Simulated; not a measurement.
Simulated. Plane-wave DFT: an element X is put into a periodic supercell of the crystal below and the atoms relax. X is one of the candidates, and is told by the neutral defect's formation energy over the elements (uncorrected), its moments where the run had spin, and its relaxed neighbours, eight at most.

```
cell
1.0
     2.3869    1.3781    4.3383
    -2.3869    1.3781    4.3383
     0.0000   -2.7562    4.3383
Al O
4 6
Direct
  0.1479 0.1479 0.1479
  0.3521 0.3521 0.3521
  0.6479 0.6479 0.6479
  0.8521 0.8521 0.8521
  0.9441 0.5559 0.2500
  0.4441 0.7500 0.0559
  0.5559 0.2500 0.9441
  0.2500 0.9441 0.5559
  0.7500 0.0559 0.4441
  0.0559 0.4441 0.7500
```

| quantity | value |
| --- | --- |
| host atoms in supercell | 40 |
| functional | PBEsol |
| wave cutoff | 420 eV |
| k mesh | 2, 2, 2 |
| k shift | 0.5, 0.5, 0.5 mesh steps |
| gaussian smearing | 0.02 eV |
| start displacement | 0 angstrom |
| electrons started on | no chosen atoms |
| candidate elements | Mg, Cl, Ca, Ti, Br, In |
| found formation energy | 1.575 eV |
| found moment change of cell | 1 muB |
| found absolute moment of cell | 1.06 muB |
| found largest move from host sites | 0.107 angstrom |
| found added atom moment | 0.65 muB |

```csv
supercell vector,supercell times a (host cell vectors),supercell times b (host cell vectors),supercell times c (host cell vectors)
A,-1,1,1
B,1,-1,1
C,1,1,-1
```

| change element | change kind | change place a (host cell vectors) | change place b (host cell vectors) | change place c (host cell vectors) |
| --- | --- | --- | --- | --- |
| X | on Al | 0.1479 | 0.1479 | 0.1479 |

```json
{"found neighbour element": "O", "found neighbour distance (angstrom)": "1.95"}
{"found neighbour element": "O", "found neighbour distance (angstrom)": "1.95"}
{"found neighbour element": "O", "found neighbour distance (angstrom)": "1.95"}
{"found neighbour element": "O", "found neighbour distance (angstrom)": "2.061"}
{"found neighbour element": "O", "found neighbour distance (angstrom)": "2.061"}
{"found neighbour element": "O", "found neighbour distance (angstrom)": "2.061"}
{"found neighbour element": "Al", "found neighbour distance (angstrom)": "2.717"}
{"found neighbour element": "Al", "found neighbour distance (angstrom)": "2.829"}
```

Problem. Which element is X?

Solution. Ti.

Caveats: the atoms kept the symmetry of the start, so a distorted state could lie lower; the supercell is small.

Run times: 5 timed runs behind this took 1.3 to 46 s of wall time each (median 8 s), on 8 threads of Arm Neoverse V1. For example: PBEsol single point (40 atoms), 1.3 s; PBEsol cell relaxation (10 atoms), 8 s; PBEsol relaxation (40 atoms), 29 s; PBEsol phonon run, 46 s. Launch command: `dft run input.yaml --threads 8 --pin off --max-ram 16384MiB --backend cpu --events-out ev --progress --plain --runs-dir out`. The times give a sense of scale, and aren't a controlled comparison. The machines were shared, and the program was a development build.
